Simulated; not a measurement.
**BeSO4: reading a single point**

```
S Be O
1.0
     0.00000    4.53183    0.00000
     4.53183    0.00000    0.00000
     2.26592    2.26592   -3.48214
S Be O
1 1 4
Direct
  0.00000 0.00000 0.00000
  0.75000 0.25000 0.50000
  0.36400 0.00200 0.74000
  0.99800 0.10400 0.26000
  0.89600 0.25800 0.74000
  0.74200 0.63600 0.26000
```

Level: PBE, no spin polarisation; 420 eV; 7×7×7 Γ-centred mesh; fermi-dirac occupations (width 0.1 eV); the program, fixed geometry.

Question: What is the formation energy?

Answer: -1.77 eV an atom against the elements' usual phases (free molecules for gases, crystals otherwise, with no correction for O₂ or N₂), so it is bound against them; other compounds may still compete. Relaxing would lower it.

Question: Which orbitals make up the band edges?

Answer: Within 0.7 eV of the edges, the states project mainly on O p (98 %) below the gap and on Be s (30 %), S s (25 %) and O s (21 %) above it.

Question: Metal or insulator? Give the gap.

Answer: The gap is 6.64 eV, indirect (the least direct gap found is 6.81 eV). A semilocal functional usually gives too small a gap.

Question: How is the charge shared?

Answer: Bader charges in e: Be +1.75, S +3.82, O -1.39. In the mean S gives up most and O takes most.

Question: Is the cell too large or too small?

Answer: The pressure is -0.1 GPa (compression positive), so with the atoms held at these fractions the cell is close to zero pressure; the forces are large, so a full relaxation may end otherwise. The principal stresses -4.2, 2.0, 2.0 GPa differ, so its shape would change too.

Origin: a database entry at a rescaled volume. Caveats: forces this large suggest misplaced atoms in the database entry; atoms or cell far from equilibrium.

Run time: the run behind this (6 atoms in its input) took 70 s (wall time) on one thread (processor not recorded). The program was a development build.
